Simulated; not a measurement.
Computed properties of MgTl

```
Mg Tl
1.0
     3.63500    0.00000    0.00000
     0.00000    3.63500    0.00000
     0.00000    0.00000    3.63500
Mg Tl
1 1
Cartesian
  0.0000 0.0000 0.0000
  1.8175 1.8175 1.8175
```

Atom numbers follow the list: Mg1, Tl2.

The conventional cell has a = 3.635 Å, b = 3.635 Å, c = 3.635 Å, α = 90.00°, β = 90.00°, γ = 90.00°. Mg (atom 1) has 8 Tl at 3.15 Å as nearest neighbours. Tl (atom 2) is surrounded by 8 Mg at 3.15 Å.

The cell is COD entry 1523145, as deposited and not checked against the literature; nothing was relaxed. It is an old determination, and later ones may differ.

No spin–orbit coupling, which matters for the heavy atoms here.

All numbers are computed: DFT, PBE, all-electron LAPW, scalar-relativistic; DFT, PBE, PAW with the program's default frozen-core files, scalar-relativistic.

For LAPW: a Γ-centred 9×9×9 k mesh, Fermi–Dirac smearing of 0.05 eV, basis error target 0.5 meV/atom, no spin polarisation. PAW takes a cutoff of 420 eV at this cell. The runs share mesh, smearing and spin set-up. Values come from LAPW unless marked.

```json
{
  "Pressure at this cell": "1.51 GPa",
  "Band gap": "none: with an odd electron count and no spin polarisation the bands can't all be full, a metal in this set-up (spin order or a larger cell could open a gap)",
  "Density of states at the Fermi level (0.2 eV bin)": "0.71 states/eV per cell",
  "Löwdin charges (with 0.12 e of the cell spilling out of the atomic basis, so their sizes and signs hang on that basis)": "Mg1 1.43, Tl2 -1.31 e",
  "Bader charges (from the PAW run)": "Mg1 +1.29, Tl2 -1.29 e",
  "Volume per atom": "24.02 Å³"
}
```

Of two timed runs behind this (inputs of 2 atoms), the shorter took 13 s of wall time and the longer 17 s, on one thread (processor not recorded). The program was a development build.
